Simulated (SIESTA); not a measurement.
**WSeS under changes of volume**

One of the cells (34.673 Å³/atom); the others are scaled copies at fixed shape and fractional positions:

```
W Se S
1.0
     3.24783    0.00000    0.00000
    -1.62392    2.81270    0.00000
     0.00000    0.00000   22.77338
W Se S
2 2 2
Direct
  0.33333 0.66667 0.45132
  0.00000 0.00000 0.15055
  0.00000 0.00000 0.37720
  0.00000 0.00000 0.52538
  0.33333 0.66667 0.21810
  0.33333 0.66667 0.08305
```

```yaml
Program: SIESTA 5.4.2
Functional: LDA
Potentials_or_basis: PseudoDojo 0.4 standard (LDA files)
Basis: DZP (energy shift 0.003 Ry; two zetas on semicore shells)
Grid_cutoff: 800 Ry
Energy_shift: 0.003 Ry
k_mesh: 7 × 7 × 2
Occupations: fermi-dirac, width 0.05 eV
Spin: no spin polarisation
```

```csv
volume (Å³/atom),energy over the lowest point (meV/atom),gap on the mesh (eV),largest force (eV/Å)
32.593,24.70,1.58,1.827
33.286,7.86,1.52,1.377
33.980,0.00,1.47,0.960
34.673,0.18,1.42,0.575
35.367,?,?,?
36.060,21.38,1.33,0.680
36.754,40.96,1.29,0.972
```

Task: What does the run at 35.367 Å³/atom give?

Result: Energy over the lowest point 7.57 meV/atom; gap on the mesh 1.38 eV; largest force 0.365 eV/Å.

Worked out: A Birch-Murnaghan fit of order 3 (a polynomial in V^(-2/3)) to the other rows has its minimum at 34.31 Å³/atom with B0 = V·E''(V) = 87 GPa and B' = 4.5 at fixed shape and positions, which overstates the stiffness. It gives 7.57 meV/atom at 35.367 Å³/atom, against the run's 7.57. A straight line through the other rows of the gap, of slope -2.4 eV per unit of ln V, gives 1.38 eV, against the run's 1.38.

Energies are extrapolated to zero smearing.

Caveats: short orbitals over semicore shells can move pressures by several GPa; spin-orbit coupling is left out, which moves the levels of the heavy elements; the basis of atomic orbitals isn't converged, which shifts pressures, moduli and gaps.

A mesh can miss the band edges.

Cost: 7 timed runs behind this (LDA single point; inputs of 6 atoms) needed 2.3 to 2.5 min of wall time each (median 2.4 min), on one thread of Intel Xeon Platinum 8259CL (Skylake/Cascade Lake). Launch command of the longest: `siesta < WSeS.fdf > WSeS.out 2>&1`. The hosts were shared, so the times are rough.
